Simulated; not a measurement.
# Structure optimisation: vanadium, bcc

Method: DFT, revPBE, plane waves (420 eV) with PAW, scalar-relativistic. The PAW files were generated under PBE, with cores re-solved for the functional.

k-point mesh 15×15×15, Fermi-Dirac smearing 0.05 eV, starting moments 1.00 μB. Cell and atoms relax.

Starting structure:

```xyz
1
Lattice="-1.5120 1.5120 1.5120 1.5120 -1.5120 1.5120 1.5120 1.5120 -1.5120" Properties=species:S:1:pos:R:3 pbc="T T T"
V     0.0000    0.0000    0.0000
```

**Question.** The pressure at the start is -1.8 GPa. By how much does the volume change?

**Answer.** From 13.83 to 13.68 Å³ per atom, -1.0 %. The final cell has a = 3.013 Å.

**Question.** How much energy does the relaxation gain?

**Answer.** 0.8 meV per atom.

**Question.** Which magnetic state does it end in?

**Answer.** non-magnetic.

Time and hardware: a run of the revPBE relaxation behind this took 14 s (wall time) on 4 threads (processor not recorded). The program was a development build.
